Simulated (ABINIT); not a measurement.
# TiSi (Amm2) in ABINIT: further runs

Runs on TiSi. Level: PBEsol. Tasks: single point.

All numbers are computed with ABINIT 10.8.3 (patched build); they aren't measurements. Logs are shortened: lines on timing, memory, paths and dates and some standing lists are left out, and cuts for length are marked. The log counts tension as positive stress, the text compression.

## (1) The structure

It takes space group Amm2 (No. 38, orthorhombic). Conventional cell: a = 3.799 Å, b = 3.613 Å, c = 4.279 Å, α = 90.00°, β = 90.00°, γ = 90.00°. Ti (site symmetry mm2) has 8 Si at 2.62 to 2.90 Å and 4 Ti at 2.80 Å as nearest neighbours. Around Si (site symmetry mm2) lie 8 Ti at 2.62 to 2.90 Å and 4 Si at 2.80 Å.

The cell comes from a database or a generator and needn't be the stable form of this composition.

## (2) Single point, PBEsol

File run.abi:

```
pp_dirpath "./"
pseudos "Ti.upf, Si.upf"

acell 3.798949 2.8002737365 2.8002737365 Angstrom
rprim
     1.0000000000     0.0000000000     0.0000000000
     0.0000000000     0.6451858533     0.7640256637
     0.0000000000    -0.6451858533     0.7640256637
ntypat 2
znucl 22 14
natom 2
typat 1 2
xred
     0.0000000000     0.0448360000     0.0448360000
     0.5000000000     0.5566640000     0.5566640000
chkprim 0
chksymtnons 0
tolsym 1.0e-6

ecut 38.0

kptopt 1
ngkpt 5 8 8
nshiftk 1
shiftk 0.0 0.0 0.0

ixc -116133

nband 12
occopt 3
tsmear 0.05 eV

nstep 100
tolvrs 1.0e-10

iomode 3
prtwf 0
prtden 0
prteig 0
prtebands 0
enunit 1
```

Potentials or basis: PseudoDojo NC SR PBEsol v0.4.1 standard.

Started as:

```bash
$ abinit run.abi > log 2>&1
```

run.abo:

```text
.Version 10.8.3 of ABINIT
 Symmetries : space group Am m 2 (# 38); Bravais oC (1-face-center ortho.)
================================================================================
 Values of the parameters that define the memory need of the present run
     intxc =       0    ionmov =       0      iscf =       7    lmnmax =       6
     lnmax =       6     mgfft =      40  mpssoang =       3    mqgrid =    3001
     natom =       2  nloc_mem =       1    nspden =       1   nspinor =       1
    nsppol =       1      nsym =       4    n1xccc =    2501    ntypat =       2
    occopt =       3   xclevel =       2
       mpw =        2240          nfft =       36000          nkpt =          63
================================================================================
================================================================================

--------------------------------------------------------------------------------
------------- Echo of variables that govern the present computation ------------
--------------------------------------------------------------------------------
 -outvars: echo values of preprocessed input variables --------
            acell      7.1789731763E+00  5.2917504396E+00  5.2917504396E+00 Bohr
              amu      4.78800000E+01  2.80855000E+01
          chkprim           0
      chksymtnons           0
             ecut      3.80000000E+01 Hartree
           enunit           1
                       outvar_i_n : Printing only first  50 k-points.
              ixc     -116133
                       outvar_i_n : Printing only first  50 k-points.
         kptrlatt        5    0    0      0    8    0      0    0    8
          kptrlen      3.58948659E+01
            natom           2
            nband          12
            ngfft          40      30      30
             nkpt          63
            nstep         100
             nsym           4
           ntypat           2
                       prtocc : prtvol=0, do not print more k-points.
           occopt           3
           prtden           0
        prtebands           0
           prteig           0
            prtwf           0
            rprim      1.0000000000E+00  0.0000000000E+00  0.0000000000E+00
                       0.0000000000E+00  6.4518585330E-01  7.6402566370E-01
                       0.0000000000E+00 -6.4518585330E-01  7.6402566370E-01
          spgroup          38
           tolsym      1.00000000E-06
           tolvrs      1.00000000E-10
           tsmear      1.83746611E-03 Hartree
            typat      1  2
                       outvars : Printing only first  50 k-points.
           xangst      0.0000000000E+00 -5.0671155238E-18  1.9185154024E-01
                       1.8994745000E+00  3.4913000401E-17  2.3819441028E+00
[... 91 lines left out ...]
- [  0.0000E+00,   4.4836E-02,   4.4836E-02, Ti]
- [  5.0000E-01,   5.5666E-01,   5.5666E-01, Si]
cartesian_forces: # hartree/bohr
- [ -0.00000000E+00,  -2.90004663E-22,   8.01557342E-04, ]
- [ -0.00000000E+00,   2.90004663E-22,  -8.01557342E-04, ]
force_length_stats: {min:   8.01557342E-04, max:   8.01557342E-04, mean:   8.01557342E-04, }
...

 Integrated electronic density in atomic spheres:
 ------------------------------------------------
 Atom  Sphere_radius  Integrated_density
    1        2.00000          9.58539004
    2        2.00000          1.73798884
================================================================================

 ----iterations are completed or convergence reached----

 Mean square residual over all n,k,spin=   28.781E-07; max=  57.897E-05
 reduced coordinates (array xred) for    2 atoms
       0.000000000000      0.044836000000      0.044836000000
       0.500000000000      0.556664000000      0.556664000000
 rms dE/dt=  2.6460E-03; max dE/dt=  3.2407E-03; dE/dt below (all hartree)
    1       0.000000000000     -0.003240755712     -0.003240755712
    2       0.000000000000      0.003240690087      0.003240690087

 cartesian coordinates (angstrom) at end:
    1      0.00000000000000    -0.00000000000000     0.19185154023837
    2      1.89947450000000     0.00000000000000     2.38194410284715

 cartesian forces (hartree/bohr) at end:
    1     -0.00000000000000    -0.00000000000000     0.00080155734227
    2     -0.00000000000000     0.00000000000000    -0.00080155734227
 frms,max,avg= 4.6277935E-04 8.0155734E-04   0.000E+00  0.000E+00  8.116E-09 h/b

 cartesian forces (eV/Angstrom) at end:
    1     -0.00000000000000    -0.00000000000000     0.04121773576852
    2     -0.00000000000000     0.00000000000000    -0.04121773576852
 frms,max,avg= 2.3797071E-02 4.1217736E-02   0.000E+00  0.000E+00  4.173E-07 e/A
 length scales=  7.178973176291  5.291750439557  5.291750439557 bohr
              =  3.798949000000  2.800273736500  2.800273736500 angstroms
 Fermi (or HOMO) energy (eV) =  10.09570   Average Vxc (eV)= -11.77840
 Eigenvalues (   eV  ) for nkpt=  63  k points:
 kpt#   1, nband= 12, wtk=  0.00313, kpt=  0.0000  0.0000  0.0000 (reduced coord)
 -46.35353  -22.87024  -22.45776  -22.37275   -1.55558    7.71713    8.51000    9.03738
  11.74875   12.44224   12.91277   15.24077
 prteigrs : prtvol=0 or 1, do not print more k-points.

--- !EnergyTerms
iteration_state     : {dtset: 1, }
comment             : Components of total free energy in Hartree
kinetic             :  2.51885658063391E+01
hartree             :  1.49708999961080E+01
xc                  : -1.02658357771979E+01
Ewald energy        : -4.49942790673852E+01
psp_core            :  1.82723891049882E+00
local_psp           : -5.13132656290774E+01
non_local_psp       :  1.00993438703764E+00
internal            : -6.35767413736769E+01
'-kT*entropy'       : -4.89256401007602E-04
total_energy        : -6.35772306300779E+01
total_energy_eV     : -1.73002457912487E+03
band_energy         : -6.59317935936575E+00
...

 Cartesian components of stress tensor (hartree/bohr^3)
  sigma(1 1)=  1.42040608E-04  sigma(3 2)=  0.00000000E+00
  sigma(2 2)=  1.01445788E-04  sigma(3 1)=  0.00000000E+00
  sigma(3 3)=  2.10727825E-04  sigma(2 1)=  0.00000000E+00

-Cartesian components of stress tensor (GPa)         [Pressure= -4.4545E+00 GPa]
- sigma(1 1)=  4.17897897E+00  sigma(3 2)=  0.00000000E+00
- sigma(2 2)=  2.98463812E+00  sigma(3 1)=  0.00000000E+00
- sigma(3 3)=  6.19982665E+00  sigma(2 1)=  0.00000000E+00

== END DATASET(S) ==============================================================
================================================================================

 -outvars: echo values of variables after computation  --------
            acell      7.1789731763E+00  5.2917504396E+00  5.2917504396E+00 Bohr
           etotal     -6.3577230630E+01
            fcart     -0.0000000000E+00 -2.9000466319E-22  8.0155734227E-04
                      -0.0000000000E+00  2.9000466319E-22 -8.0155734227E-04
            rprim      1.0000000000E+00  0.0000000000E+00  0.0000000000E+00
                       0.0000000000E+00  6.4518585330E-01  7.6402566370E-01
                       0.0000000000E+00 -6.4518585330E-01  7.6402566370E-01
           strten      1.4204060826E-04  1.0144578784E-04  2.1072782451E-04
                       0.0000000000E+00  0.0000000000E+00  0.0000000000E+00
           xangst      0.0000000000E+00 -5.0671155238E-18  1.9185154024E-01
                       1.8994745000E+00  3.4913000401E-17  2.3819441028E+00
             xred      0.0000000000E+00  4.4836000000E-02  4.4836000000E-02
                       5.0000000000E-01  5.5666400000E-01  5.5666400000E-01
 Calculation completed.
```

Wall time 41 s (1 thread of Arm Neoverse V2, shared host); peak memory 0.08 GiB.

Results:

```yaml
Free_energy: -1730.0246 eV
Pressure: -4.5 GPa
Largest_force: 0.041 eV/Å
Band_gap_on_the_k_mesh: none (metal or under the smearing width)
Valence_electrons_inside_the_program's_atomic_spheres: Ti 9.59; Si 1.74
```

Forces in eV/Å, atoms in the order of the input:
```
Ti   0.000  0.000  0.041
Si   0.000  0.000 -0.041
```

Stress tensor (GPa, compression positive):
```
-4.18  0.00  0.00
 0.00 -2.98  0.00
 0.00  0.00 -6.20
```

## (3) Single point, PBEsol

File run.abi:

```
# Pseudopotentials
pp_dirpath "./"
pseudos "Ti.upf, Si.upf"

# Structure
acell 3*1.0 Angstrom
rprim
     3.7989490000     0.0000000000     0.0000000000
     0.0000000000     1.8066970000     2.1394810000
     0.0000000000    -1.8066970000     2.1394810000
ntypat 2
znucl 22 14
natom 2
typat 1 2
xred
     0.0000000000     0.0448360000     0.0448360000
     0.5000000000     0.5566640000     0.5566640000
chkprim 0
chksymtnons 0
tolsym 1.0e-6

# Plane-wave basis
ecut 1034.032677 eV

# k points
kptopt 1
ngkpt 5 8 8
nshiftk 1
shiftk 0.0 0.0 0.0

# Exchange and correlation
ixc -116133

# Bands and occupations
nband 12
occopt 3
tsmear 0.00183747

# SCF cycle
nstep 100
tolvrs 1.0e-10

# Output
iomode 3
prtwf 0
prtden 0
prteig 0
prtebands 0
enunit 1
```

Potentials or basis: PseudoDojo NC SR PBEsol v0.4.1 standard.

Started as:

```bash
$ mpirun --bind-to none -np 4 abinit run.abi > log 2>&1
```

Run time: 7.4 s. Hardware: 4 MPI ranks of AMD EPYC 9R45 (Zen 5), shared host; peak memory 0.28 GiB.

The run converged. Its results:

```
Free energy                                           : -1730.0246 eV
Pressure                                              : -4.5 GPa
Largest force                                         : 0.041 eV/Å
Band gap on the k mesh                                : none (metal or under the smearing width)
Valence electrons inside the program's atomic spheres : Ti 9.59; Si 1.74
```

Forces in eV/Å, atoms in the order of the input:
```
Ti   0.000  0.000  0.041
Si   0.000  0.000 -0.041
```

Stress tensor (GPa, compression positive):
```
-4.18  0.00  0.00
 0.00 -2.98  0.00
 0.00  0.00 -6.20
```

Levels at points of the mesh, in eV from the Fermi level:
```
           k point  band 4  band 5  band 6  band 7  band 8  band 9  band 10  band 11  band 12
(0.00, 0.00, 0.00)  -32.47  -11.65   -2.38   -1.59   -1.06    1.65     2.35     2.82     5.15
(0.00, 0.50, 0.00)  -32.48   -7.57   -6.28   -2.80   -0.86    1.71     2.30     4.26     4.83
(0.00, 0.50, 0.50)  -32.84   -5.83   -3.81   -1.35   -1.28   -0.86    -0.24     2.92     3.18
```
